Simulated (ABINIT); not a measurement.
# Te2Pd (Merenskyite) (P-3m1) in ABINIT: a series of runs, part 2 of 2

ABINIT 10.8.3 (patched build). The steps go on from the part before.

### 3 Single point, LDA

Input file run.abi:

```
# Pseudopotentials
pp_dirpath "./"
pseudos "Te.LDA_PW-JTH.xml, Pd.LDA_PW-JTH.xml"

# Structure
acell 3*1.0 Angstrom
rprim
     4.0365000000     0.0000000000     0.0000000000
    -2.0182500000     3.4957115424     0.0000000000
     0.0000000000     0.0000000000     5.1262000000
ntypat 2
znucl 52 46
natom 3
typat 1 1 2
xred
     0.6666666667     0.3333333333     0.7500000000
     0.3333333333     0.6666666667     0.2500000000
     0.0000000000     0.0000000000     0.0000000000

# Plane-wave basis
ecut 23.0
pawecutdg 45.0

# k points
kptopt 1
ngkpt 5 5 3
nshiftk 1
shiftk 0.0 0.0 0.0

# Exchange and correlation
ixc 7

# Bands and occupations
nband 19
occopt 3
tsmear 0.05 eV

# SCF cycle
nstep 100
tolvrs 1.0e-9

# Output
iomode 3
prtwf 0
prtden 0
prteig 0
prtebands 0
enunit 2
```

Potentials or basis: JTH PAW LDA v2.0.

Command:

```sh
$ abinit run.abi > log 2>&1
```

run.abo:

```text
.Version 10.8.3 of ABINIT
 Symmetries : space group P-3 m 1 (#164); Bravais hP (primitive hexag.)
================================================================================
 Values of the parameters that define the memory need of the present run
     intxc =       0    ionmov =       0      iscf =      17    lmnmax =      18
     lnmax =       6     mgfft =      45  mpssoang =       3    mqgrid =    3001
     natom =       3  nloc_mem =       2    nspden =       1   nspinor =       1
    nsppol =       1      nsym =      12    n1xccc =       1    ntypat =       2
    occopt =       3   xclevel =       1
       mpw =        2580          nfft =       58320          nkpt =          12
 PAW method is used; the additional fine FFT grid is defined by:
   mgfftf=        60    nfftf =    138240
================================================================================
================================================================================

--------------------------------------------------------------------------------
------------- Echo of variables that govern the present computation ------------
--------------------------------------------------------------------------------
 -outvars: echo values of preprocessed input variables --------
            acell      1.8897261259E+00  1.8897261259E+00  1.8897261259E+00 Bohr
              amu      1.27600000E+02  1.06420000E+02
             ecut      2.30000000E+01 Hartree
           enunit           2
              ixc           7
         kptrlatt        5    0    0      0    5    0      0    0    3
          kptrlen      2.90613422E+01
            natom           3
            nband          19
            ngfft          36      36      45
          ngfftdg          48      48      60
             nkpt          12
            nstep         100
             nsym          12
           ntypat           2
           occopt           3
        pawecutdg      4.50000000E+01 Hartree
           prtden           0
        prtebands           0
           prteig           0
            prtwf           0
            rprim      4.0365000000E+00  0.0000000000E+00  0.0000000000E+00
                      -2.0182500000E+00  3.4957115424E+00  0.0000000000E+00
                       0.0000000000E+00  0.0000000000E+00  5.1262000000E+00
          spgroup         164
           tolvrs      1.00000000E-09
           tsmear      1.83746611E-03 Hartree
            typat      1  1  2
           useylm           1
           xangst      2.0182500000E+00  1.1652371808E+00  3.8446500000E+00
                      -5.4469403258E-16  2.3304743616E+00  1.2815500000E+00
                       0.0000000000E+00  0.0000000000E+00  0.0000000000E+00
            xcart      3.8139397536E+00  2.2019791434E+00  7.2653355500E+00
                      -1.0293225440E-15  4.4039582869E+00  2.4217785167E+00
                       0.0000000000E+00  0.0000000000E+00  0.0000000000E+00
             xred      6.6666666667E-01  3.3333333333E-01  7.5000000000E-01
                       3.3333333333E-01  6.6666666667E-01  2.5000000000E-01
                       0.0000000000E+00  0.0000000000E+00  0.0000000000E+00
            znucl       52.00000   46.00000

================================================================================

 chkinp: Checking input parameters for consistency.

================================================================================
== DATASET  1 ==================================================================

--- !DatasetInfo
iteration_state: {dtset: 1, }
dimensions: {natom: 3, nkpt: 12, mband: 19, nsppol: 1, nspinor: 1, nspden: 1, mpw: 2580, }
[... 127 lines left out ...]
 Mean square residual over all n,k,spin=   20.623E-09; max=  46.749E-07
 reduced coordinates (array xred) for    3 atoms
       0.666666666667      0.333333333333      0.750000000000
       0.333333333333      0.666666666667      0.250000000000
       0.000000000000      0.000000000000      0.000000000000
 rms dE/dt=  5.0477E-02; max dE/dt=  1.0708E-01; dE/dt below (all hartree)
    1      -0.000000000000      0.000000000000      0.107078653337
    2       0.000000000000     -0.000000000000     -0.107078653337
    3       0.000000000000      0.000000000000      0.000000000000

 cartesian coordinates (angstrom) at end:
    1      2.01825000000000     1.16523718080000     3.84465000000000
    2     -0.00000000000000     2.33047436160000     1.28155000000000
    3      0.00000000000000     0.00000000000000     0.00000000000000

 cartesian forces (hartree/bohr) at end:
    1      0.00000000000000    -0.00000000000000    -0.01105372070571
    2     -0.00000000000000     0.00000000000000     0.01105372070571
    3      0.00000000000000    -0.00000000000000    -0.00000000000000
 frms,max,avg= 5.2107739E-03 1.1053721E-02   0.000E+00  0.000E+00  0.000E+00 h/b

 cartesian forces (eV/Angstrom) at end:
    1      0.00000000000000    -0.00000000000000    -0.56840517237880
    2     -0.00000000000000     0.00000000000000     0.56840517237880
    3      0.00000000000000    -0.00000000000000    -0.00000000000000
 frms,max,avg= 2.6794877E-01 5.6840517E-01   0.000E+00  0.000E+00  0.000E+00 e/A
 length scales=  1.889726125908  1.889726125908  1.889726125908 bohr
              =  1.000000000000  1.000000000000  1.000000000000 angstroms
 Fermi (or HOMO) energy (hartree) =  -0.13444   Average Vxc (hartree)=  -0.39118
 Eigenvalues (hartree) for nkpt=  12  k points:
 kpt#   1, nband= 19, wtk=  0.01333, kpt=  0.0000  0.0000  0.0000 (reduced coord)
  -3.25845   -2.00362   -2.00362   -1.99940   -0.63577   -0.51192   -0.35803   -0.32956
  -0.32956   -0.26214   -0.26214   -0.21557   -0.13731   -0.13731   -0.09771   -0.09771
  -0.06559   -0.01874    0.05892
      occupation numbers for kpt#   1
   2.00000    2.00000    2.00000    2.00000    2.00000    2.00000    2.00000    2.00000
   2.00000    2.00000    2.00000    2.00000    1.65249    1.65249    0.00000    0.00000
   0.00000    0.00000    0.00000
 prteigrs : prtvol=0 or 1, do not print more k-points.

 Fermi (or HOMO) energy (eV) =  -3.65842   Average Vxc (eV)= -10.64455
 Eigenvalues (   eV  ) for nkpt=  12  k points:
 kpt#   1, nband= 19, wtk=  0.01333, kpt=  0.0000  0.0000  0.0000 (reduced coord)
 -88.66681  -54.52126  -54.52126  -54.40649  -17.30013  -13.93015   -9.74254   -8.96786
  -8.96786   -7.13322   -7.13322   -5.86592   -3.73638   -3.73638   -2.65874   -2.65874
  -1.78474   -0.51004    1.60334
 prteigrs : prtvol=0 or 1, do not print more k-points.

--- !EnergyTerms
iteration_state     : {dtset: 1, }
comment             : Components of total free energy in Hartree
kinetic             :  1.80487951367543E+01
hartree             :  3.98155561439637E+01
xc                  : -1.25351009204329E+01
Ewald energy        : -8.60764963076835E+01
psp_core            :  1.61564348694929E+01
local_psp           : -1.08928920293523E+02
PAW spherical_terms : -1.24517426046066E+01
internal            : -1.45971473976035E+02
'-kT*entropy'       : -5.04182325678335E-04
total_energy        : -1.45971978158361E+02
total_energy_eV     : -3.97209987875707E+03
...

--- !EnergyTermsDC
iteration_state     : {dtset: 1, }
comment             : '"Double-counting" decomposition of free energy'
band_energy         : -2.54947498582169E+01
Ewald energy        : -8.60764963076835E+01
psp_core            :  1.61564348694929E+01
xc_dc               : -4.12144227381833E+01
PAW spherical_terms : -9.34225366561733E+00
internal            : -1.45971487700208E+02
'-kT*entropy'       : -5.04182325678335E-04
total_energy_dc     : -1.45971991882534E+02
total_energy_dc_eV  : -3.97210025221083E+03
...

--- !EnergyTermsWithPAWCore
iteration_state     : {dtset: 1, }
comment             : 'Components of total free energy, including PAW core contributions'
Total energy        : -1.86193310529728E+04
Total energy DC     : -1.86193310666969E+04
Total energy (eV)   : -5.06657808924230E+05
Total energy DC (eV): -5.06657809297684E+05
...

 Cartesian components of stress tensor (hartree/bohr^3)
  sigma(1 1)= -5.09501470E-05  sigma(3 2)=  0.00000000E+00
  sigma(2 2)= -5.09501474E-05  sigma(3 1)=  0.00000000E+00
  sigma(3 3)= -1.48784765E-05  sigma(2 1)=  0.00000000E+00

-Cartesian components of stress tensor (GPa)         [Pressure=  1.1453E+00 GPa]
- sigma(1 1)= -1.49900508E+00  sigma(3 2)=  0.00000000E+00
- sigma(2 2)= -1.49900509E+00  sigma(3 1)=  0.00000000E+00
- sigma(3 3)= -4.37739890E-01  sigma(2 1)=  0.00000000E+00

== END DATASET(S) ==============================================================
================================================================================

 -outvars: echo values of variables after computation  --------
            acell      1.8897261259E+00  1.8897261259E+00  1.8897261259E+00 Bohr
           etotal     -1.4597199188E+02
            fcart      5.8833415425E-29 -3.3967488233E-29 -1.1053720706E-02
                      -8.2366781595E-29  4.7554483526E-29  1.1053720706E-02
                       2.3533366170E-29 -1.3586995293E-29 -0.0000000000E+00
            rprim      4.0365000000E+00  0.0000000000E+00  0.0000000000E+00
                      -2.0182500000E+00  3.4957115424E+00  0.0000000000E+00
                       0.0000000000E+00  0.0000000000E+00  5.1262000000E+00
           strten     -5.0950146978E-05 -5.0950147434E-05 -1.4878476461E-05
                       0.0000000000E+00  0.0000000000E+00  0.0000000000E+00
           xangst      2.0182500000E+00  1.1652371808E+00  3.8446500000E+00
                      -5.4469403258E-16  2.3304743616E+00  1.2815500000E+00
                       0.0000000000E+00  0.0000000000E+00  0.0000000000E+00
             xred      6.6666666667E-01  3.3333333333E-01  7.5000000000E-01
                       3.3333333333E-01  6.6666666667E-01  2.5000000000E-01
                       0.0000000000E+00  0.0000000000E+00  0.0000000000E+00
 Calculation completed.
```

Results:

```
Free energy                                           : -3972.1003 eV
Pressure                                              : 1.1 GPa
Largest force                                         : 0.568 eV/Å
Band gap on the k mesh                                : none (metal or under the smearing width)
Valence electrons inside the program's atomic spheres : Te 3.11; Pd 17.06
```

Forces on the atoms (eV/Å):
```
Te   0.000  0.000 -0.568
Te   0.000  0.000  0.568
Pd   0.000  0.000  0.000
```

Stress tensor (GPa, compression positive):
```
1.50 0.00 0.00
0.00 1.50 0.00
0.00 0.00 0.44
```

Levels at points of the mesh, in eV from the Fermi level:
| k point | band 12 | band 13 | band 14 | band 15 | band 16 | band 17 | band 18 | band 19 |
| --- | --- | --- | --- | --- | --- | --- | --- | --- |
| (0.00, 0.00, 0.00) | -2.21 | -0.08 | -0.08 | 1.00 | 1.00 | 1.87 | 3.15 | 5.26 |

Caveat: the k mesh is coarse (spacing up to 0.41 Å⁻¹), so the values aren't converged; the cell's inner coordinates are idealised or old, which leaves forces on the atoms. Spin-orbit coupling is left out, which matters for the levels of Te.
